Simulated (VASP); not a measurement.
Crystal: SrNbO3.

```xyz
5
Lattice="4.0697 0.0000 0.0000 0.0000 4.0697 0.0000 0.0000 0.0000 4.0697" Properties=species:S:1:pos:R:3 pbc="T T T"
Sr    2.0348    2.0348    2.0348
Nb    0.0000    0.0000    0.0000
O     0.0000    2.0348    0.0000
O     0.0000    0.0000    2.0348
O     2.0348    0.0000    0.0000
```

The cell comes from a database or a generator and needn't be the stable form of this composition.

* Program: VASP 6.6.1
* Task: relaxation of cell and atoms
* Functional: PBE
* Dispersion: D3(BJ)
* Potentials or basis: VASP PAW PBE potentials, release 64 (Sr_sv, Nb_sv, O)
* Cutoff: 600 eV
* k mesh: 10 × 10 × 10
* Occupations: methfessel-paxton, width 0.1 eV
* Spin: no spin polarisation

At the start: pressure -4.3 GPa; volume 13.48 Å³/atom.

**Question.** How do energy, volume and symmetry change on relaxing?

**Answer.** Over 3 steps the energy falls by 4.7 meV/atom and the volume is 13.15 Å³/atom (-2.5 %); space group Pm-3m (No. 221, to 0.05 Å).

The path:
| step | energy change (eV) | largest force (eV/Å) | pressure (GPa) | volume (Å³) |
| --- | --- | --- | --- | --- |
| 1 | 0.0000 | 0.0000 | -4.32 | 67.40 |
| 2 | 0.0057 | 0.0000 | 5.29 | 63.92 |
| 3 | -0.0233 | 0.0000 | -0.04 | 65.73 |

Final structure:
```
CELL_PARAMETERS angstrom
4.03563 0.00000 0.00000
0.00000 4.03563 0.00000
0.00000 0.00000 4.03563
ATOMIC_POSITIONS crystal
Sr 0.50000 0.50000 0.50000
Nb 0.00000 0.00000 0.00000
O 0.00000 0.50000 0.00000
O 0.00000 0.00000 0.50000
O 0.50000 0.00000 0.00000
```

Caveat: an odd number of electrons without spin polarisation forces a metal; a magnetic or distorted state may lie lower; pairwise dispersion overbinds metals, which lowers pressure and volume.

Cost: the PBE+D3(BJ) cell relaxation behind this (5 atoms in its input) needed 2.4 min on 2 MPI ranks of Intel Xeon Platinum 8488C (Sapphire Rapids). Command: `mpirun -np 2 vasp_std > vasp.out`. The host was shared with other jobs.
